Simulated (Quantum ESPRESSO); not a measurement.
# BeSe in Quantum ESPRESSO: the effect of functional

BeSe:

```
CELL_PARAMETERS angstrom
0.00000 2.53500 2.53500
2.53500 0.00000 2.53500
2.53500 2.53500 0.00000
ATOMIC_POSITIONS crystal
Se 0.75000 0.75000 0.75000
Be 0.00000 0.00000 0.00000
```

Alike in all runs:

* Program: Quantum ESPRESSO 7.5
* Task: dielectric tensor
* Cutoff: 612 eV
* Density cutoff: 4898 eV
* k mesh: 6 × 6 × 6, shifted
* Occupations: fermi-dirac, width 0.05 eV
* Spin: no spin polarisation

One run gave: pressure 0.7 GPa; dielectric constant 6.14 mean. Which functional did it use?
A. PBE
B. LDA
C. PBEsol
D. AM05
E. WC

B.

| functional | potentials or basis | pressure (GPa) | dielectric constant (mean) |
| --- | --- | --- | --- |
| LDA | GBRV 1.5 LDA | 0.7 | 6.14 |
| PBE | GBRV 1.5 PBE | 5.6 | 6.09 |
| PBEsol | GBRV 1.5 PBEsol | 3.1 | 6.17 |
| WC | GBRV 1.5 PBE | 3.7 | 6.17 |
| BLYP | GBRV 1.5 PBE | 8.8 | 5.87 |
| AM05 | GBRV 1.5 PBE | 3.8 | 6.15 |

Caveats: the cell is more than 3 GPa from zero pressure, which shifts response properties (some runs); the potentials were made for another functional, which shifts forces and pressure (some runs).

Run times: 6 timed runs behind this (inputs of 2 atoms) took 2.1 to 2.3 min of wall time each (median 2.2 min), on one thread of Intel Xeon at 2.5 GHz (Skylake/Cascade Lake). The hosts were shared with other jobs, which can slow a run.
